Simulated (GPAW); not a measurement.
# ZrSeS (P3m1) in GPAW: equation of state

Aim: energy against volume of ZrSeS in PBEsol, for its equilibrium volume and stiffness.

Everything below comes from runs of GPAW 26.7.0. Logs are shortened: lines on timing, memory, paths and dates and some standing lists are left out, and cuts for length are marked. The log counts tension as positive stress, the text compression.

## (1) The crystal as given

Symmetry: P3m1, No. 156, trigonal system. The conventional cell has a = 3.750 Å, b = 3.750 Å, c = 6.235 Å, α = 90.00°, β = 90.00°, γ = 120.00°. Around Zr (site symmetry 3m) lie 3 S at 2.57 Å and 3 Se at 2.70 Å. Around Se (site symmetry 3m) lie 3 Zr at 2.70 Å. S (site symmetry 3m) has 3 Zr at 2.57 Å as nearest neighbours.

The cell comes from a database or a generator and needn't be the stable form of this composition.

## (2) Equation of state, PBEsol

The input, run.py:

```python
from ase import Atoms
from ase.eos import EquationOfState
from ase.io import Trajectory
from ase.units import GPa
from gpaw import GPAW, PW, setup_paths

setup_paths.insert(0, '.')

atoms = Atoms(['Zr', 'Se', 'S'],
              cell=[[3.7500238339, 0.0, 0.0],
                    [-1.8750119169, 3.2476159049, 0.0],
                    [0.0, 0.0, 6.2348208942]],
              scaled_positions=[[0.0, 0.0, 0.01250955],
                                [0.6666666667, 0.3333333333, 0.75337843],
                                [0.3333333333, 0.6666666667, 0.23411203]],
              pbc=True)

traj = Trajectory('eos.traj', 'w')
volumes, energies = [], []
for x in [0.94, 0.96, 0.98, 1.0, 1.02, 1.04, 1.06]:
    a = atoms.copy()
    a.set_cell(atoms.cell * x**(1 / 3), scale_atoms=True)
    calc = GPAW(mode=PW(600),
                xc='PBEsol',
                kpts={'size': (8, 8, 5), 'gamma': True},
                occupations={'name': 'fermi-dirac', 'width': 0.05},
                nbands=24,
                convergence={'density': 1e-05, 'energy': 1e-05},
                maxiter=150,
                txt=f'eos-{x:.2f}.txt')
    a.calc = calc
    energies.append(a.get_potential_energy(force_consistent=True))
    volumes.append(a.get_volume())
    p = -a.get_stress()[:3].mean() / GPa
    calc.write(f'eos-{x:.2f}.gpw')
    traj.write(a)
    print(f'{x:.2f} {volumes[-1]:10.4f} A^3 {energies[-1]:14.6f} eV {p:9.3f} GPa', flush=True)

v0, e0, B = EquationOfState(volumes, energies, eos='birchmurnaghan').fit()
print(f'V0 = {v0:.4f} A^3, E0 = {e0:.6f} eV, B0 = {B / GPa:.2f} GPa')
```

Potentials or basis: PAW data sets generated in the run's folder for this functional, pw.

Run with:

```
gpaw-setup -f PBEsol S Se Zr
OMP_NUM_THREADS=1 python run.py
```

Output:

```text
__  _  _
 | _ |_)|_||  |
 |__||  | ||/\| - 26.7.0

Input parameters:
  mode=PW(ecut=600.0),
  convergence={'density': 1e-05, 'energy': 1e-05},
  kpts=MonkhorstPack(size=(8, 8, 5), gamma=True),
  maxiter=150,
  nbands=24,
  occupations=Occupations(name='fermi-dirac', width=0.05),
  xc=XC(name='PBEsol')

Diagonalizing LCAO Hamiltonian
Converting LCAO to pw mode

            Se

        S

       Zr

Atoms  # Å, Bohr magnetons
|   | symbol |         x |        y |        z |    initial magnetic moments |
|---|--------|-----------|----------|----------|-----------------------------|
| 0 |     Zr |  0.000000 | 0.000000 | 0.076403 | ( 0.0000,  0.0000,  0.0000) |
| 1 |     Se |  1.836736 | 1.060440 | 4.601292 | ( 0.0000,  0.0000,  0.0000) |
| 2 |      S | -0.000000 | 2.120880 | 1.429850 | ( 0.0000,  0.0000,  0.0000) |

Unit cell  # Å
| periodic |         x |        y |        z |  lengths |     angles |
|----------|-----------|----------|----------|----------|------------|
|      yes |  3.673471 | 0.000000 | 0.000000 | 3.673471 |  90.000000 |
|      yes | -1.836736 | 3.181319 | 0.000000 | 3.673471 |  90.000000 |
|      yes |  0.000000 | 0.000000 | 6.107544 | 6.107544 | 120.000000 |

Number of symmetries: 6
Symmetry operations  # r_c * U_cc + t_c -> r_c
|   | kind |            matrix            |
|---|------|------------------------------|
| 0 |  σ   |  1, 1, 0,  0,-1, 0,  0, 0, 1 |
| 1 |  E   |  1, 0, 0,  0, 1, 0,  0, 0, 1 |
| 2 |  C3  |  0, 1, 0, -1,-1, 0,  0, 0, 1 |
| 3 |  σ   |  0,-1, 0, -1, 0, 0,  0, 0, 1 |
| 4 |  σ   | -1, 0, 0,  1, 1, 0,  0, 0, 1 |
| 5 |  C3  | -1,-1, 0,  1, 0, 0,  0, 0, 1 |

BZ-sampling:
  Number of BZ points: 320
  Number of IBZ points: 40

  Monkhorst-Pack size: [8, 8, 5]
  Monkhorst-Pack shift: [0.0625, 0.0625, 0.0]

K-points  # in reciprocal-cell coordinates
|     |                                coordinates |     weight |
|-----|--------------------------------------------|------------|
|   0 | (  0.00000000,   0.00000000,   0.00000000) | 0.00312500 |
|   1 | (  0.00000000,   0.00000000,   0.20000000) | 0.00625000 |
|   2 | (  0.00000000,   0.00000000,   0.40000000) | 0.00625000 |
|   3 | (  0.12500000,   0.00000000,  -0.40000000) | 0.01875000 |
|   4 | (  0.12500000,   0.00000000,  -0.20000000) | 0.01875000 |
|   5 | (  0.12500000,   0.00000000,   0.00000000) | 0.01875000 |
|   6 | (  0.12500000,   0.00000000,   0.20000000) | 0.01875000 |
|   7 | (  0.12500000,   0.00000000,   0.40000000) | 0.01875000 |
|   8 | (  0.25000000,  -0.12500000,   0.00000000) | 0.01875000 |
|   9 | (  0.25000000,  -0.12500000,   0.20000000) | 0.03750000 |
| ... |                                            |            |
|  39 | (  0.50000000,   0.50000000,   0.40000000) | 0.01875000 |

Plane wave coefficients: 2419
Cutoff: 600.0 eV

Spin-components: 1 (collinear spins)
Bands:           24
Projectors:      16
Spin-degeneracy: 2
Datatype:        complex128

Parallelization:
  kpt:    1
  domain: 1
  band:   1

Density:
  Valence electrons: 24.0
  Components: 1
  Grid points: [21 21 35]
  Charge: 0.0  # |e|

Potential:
  Grid points: [21 21 35]

species:
  Zr:
    name:    Zirconium
    Z:       40.0
    valence: 12
    core:    28
    charge:  0.0  # [|e|]
    compensation charges:
      type: gauss
      rc: 0.40  # [Å]
      lmax: 2
    cutoffs:
      filter: 2.39  # [Å]
      core: 1.59  # [Å]
    projectors
    | kind |    occ | energy [eV] | rcut [Å] |
    |------|--------|-------------|----------|
    |   4s |  2.000 |     -54.429 |    1.323 |
    |   5s |  2.000 |      -4.463 |    1.323 |
    |   4p |  6.000 |     -32.434 |    1.334 |
    |   5p |  0.000 |      -1.454 |    1.334 |
    |   4d |  2.000 |      -3.613 |    1.244 |
    |    d |        |      23.598 |    1.244 |

    Using partial waves for Zr as LCAO basis

  Se:
    name:    Selenium
    Z:       34.0
    valence: 6
    core:    28
    charge:  0.0  # [|e|]
    compensation charges:
      type: gauss
      rc: 0.27  # [Å]
      lmax: 2
    cutoffs:
      filter: 1.77  # [Å]
      core: 2.67  # [Å]
    projectors
    | kind |    occ | energy [eV] | rcut [Å] |
    |------|--------|-------------|----------|
    |   4s |  2.000 |     -17.281 |    0.847 |
    |   4p |  4.000 |      -6.511 |    1.005 |
    |    s |        |       9.930 |    0.847 |
    |    p |        |      20.700 |    1.005 |
    |    d |        |       0.000 |    0.847 |

    Using partial waves for Se as LCAO basis

  S:
    name:    Sulfur
    Z:       16.0
    valence: 6
    core:    10
    charge:  0.0  # [|e|]
    compensation charges:
      type: gauss
      rc: 0.24  # [Å]
      lmax: 2
    cutoffs:
      filter: 1.77  # [Å]
      core: 1.66  # [Å]
    projectors
    | kind |    occ | energy [eV] | rcut [Å] |
    |------|--------|-------------|----------|
    |   3s |  2.000 |     -17.192 |    0.974 |
    |   3p |  4.000 |      -6.978 |    0.979 |
    |    s |        |      10.020 |    0.974 |
    |    p |        |      20.234 |    0.979 |
    |    d |        |       0.000 |    0.900 |

    Using partial waves for S as LCAO basis

Reference energy: -174736.381815  # eV

eigensolver:
  PPCG
  Converge bands: occupied
  niter=2

density mixing:
  MSR1-Mixer
  Pratt-step length: 0.05
  Maximum mixing coefficient: 0.75
  Old densities: 10
  SVD Regularization: 0.005
  Good broyden scale: 1.0
  Trust region scale: 1.0
  Backstep threshold: 4.0
  History deletion threshold: 6.0
  Fourier metric: weight=20.0, sigma=0.015

occupation numbers:
  Fermi-Dirac:
    width: 0.0500  # eV

poisson solver:
  ecut: 4800.0  # eV

xc functional:
  name: PBEsol with 2 nearest neighbor stencil

convergence criteria:
- Maximum integral of absolute [dens]ity change: 1e-05 electrons / valence electron
- Maximum [total energy] change in last 3 cyles: 1e-05 eV / valence electron
- Maximum integral of absolute [eigenst]ate change: 4e-08 eV^2 / valence electron
maximum number of iterations: 150

SCF iterations
|iter     | |      energy | eigst |  dens |
|---------|-|-------------|-------|-------|
|iter:   1| |  -21.054871 | +0.18 |       |
|iter:   2| |  -20.951279 | -1.61 | -1.09 |
|iter:   3| |  -20.555273 | -1.34 | -1.14 |
|iter:   4| |  -20.551993 | -2.15 | -1.62 |
|iter:   5| |  -20.527896 | -2.76 | -1.77 |
|iter:   6| |  -20.527077 | -3.73 | -2.10 |
|iter:   7| |  -20.527011 | -4.96 | -3.02 |
|iter:   8| |  -20.527001c| -5.85 | -3.36 |
|iter:   9| |  -20.527002c| -7.06 | -3.87 |
|iter:  10| |  -20.527002c| -7.57c| -4.56 |
|iter:  11| |  -20.527002c| -7.95c| -5.31c|

Converged in 11 steps
Energy contributions relative to reference atoms: (reference = -174736.381815)

Energy contributions:
  Kinetic:          25.041614
  Coulomb:         -26.965098
  Zero:              0.384147
  External:          0.000000
  Xc:              -18.987615
  Entropy:          -0.000100
  Spinorbit:         0.000000
  ----------------------------
  Free energy:     -20.527052
  Extrapolated:    -20.527002

dipole moment: (-6.214926, -11.909852, -20.469762)  # |e|*Ang

Fermi level: 5.793
Eigenvalues  # (at kpt = [0.000, 0.000, 0.000])
| band index |      eig [eV] | occ [0-2] |
|------------|---------------|-----------|
|          0 |       -43.512 |     2.000 |
|        ... |               |           |
|          4 |        -7.705 |     2.000 |
|          5 |        -6.261 |     2.000 |
|          6 |         0.715 |     2.000 |
|          7 |         2.408 |     2.000 |
|          8 |         2.408 |     2.000 |
|          9 |         5.264 |     2.000 |
[... 8 lines left out ...]
|         18 |        11.074 |     0.000 |
|         19 |        14.780 |     0.000 |
|        ... |               |           |
|         23 |        19.193 |     0.000 |

Gap: 0.563 eV
Transition (v -> c):
  (s=0, k=0, n=11, [0.00, 0.00, 0.00]) -> (s=0, k=39, n=12, [0.50, 0.50, 0.40])
Direct/indirect transitions are different
Direct gap: 1.186 eV
Transition at: (s=0, k=0, n=11, [0.00, 0.00, 0.00])

Stress tensor  # eV/Ang^3
|         x |         y |         z |
|-----------|-----------|-----------|
| -0.014551 |  0.000000 | -0.000000 |
|  0.000000 | -0.014551 | -0.000000 |
| -0.000000 | -0.000000 | -0.020543 |

# Writing to eos-0.94.gpw (mode='')
```

stdout:

```text
0.94    71.3757 A^3     -20.527052 eV     2.651 GPa
0.96    72.8944 A^3     -20.543411 eV     0.689 GPa
0.98    74.4130 A^3     -20.542092 eV    -1.077 GPa
1.00    75.9316 A^3     -20.524873 eV    -2.668 GPa
1.02    77.4503 A^3     -20.493346 eV    -4.100 GPa
1.04    78.9689 A^3     -20.448914 eV    -5.388 GPa
1.06    80.4875 A^3     -20.392855 eV    -6.548 GPa
V0 = 73.5285 A^3, E0 = -20.544900 eV, B0 = 86.27 GPa
```

eos-0.96.txt:

```text
SCF iterations
|iter     | |      energy | eigst |  dens |
|---------|-|-------------|-------|-------|
|iter:   1| |  -21.084043 | +0.17 |       |
|iter:   2| |  -20.973814 | -1.62 | -1.09 |
|iter:   3| |  -20.568848 | -1.34 | -1.13 |
|iter:   4| |  -20.562128 | -2.20 | -1.61 |
|iter:   5| |  -20.544647 | -2.83 | -1.80 |
[... 51 lines left out ...]
  (s=0, k=0, n=11, [0.00, 0.00, 0.00]) -> (s=0, k=39, n=12, [0.50, 0.50, 0.40])
Direct/indirect transitions are different
Direct gap: 1.198 eV
Transition at: (s=0, k=0, n=11, [0.00, 0.00, 0.00])

Stress tensor  # eV/Ang^3
|         x |         y |         z |
|-----------|-----------|-----------|
| -0.001710 |  0.000000 |  0.000000 |
|  0.000000 | -0.001710 | -0.000000 |
|  0.000000 | -0.000000 | -0.009489 |

# Writing to eos-0.96.gpw (mode='')
```

Run time: 4.7 min. Hardware: 1 thread of Arm Neoverse V2, shared host; peak memory 0.45 GiB.

Results:

```yaml
Equilibrium_volume: 24.51 Å³/atom
Bulk_modulus_at_fixed_shape_and_positions: 86 GPa
Pressure_derivative_of_the_bulk_modulus: 4.1
```

Energy against volume, from the lowest point:
| volume (Å³/atom) | energy (meV/atom) |
| --- | --- |
| 23.792 | 5.45 |
| 24.298 | 0.00 |
| 24.804 | 0.44 |
| 25.311 | 6.18 |
| 25.817 | 16.69 |
| 26.323 | 31.50 |
| 26.829 | 50.19 |

Caveat: the cell was scaled at fixed shape and fractional positions, which overstates the stiffness of a crystal with free parameters, most of all of layers and chains; this functional lacks dispersion, which binds the layers, so the pressure and a relaxed spacing across them are unreliable.
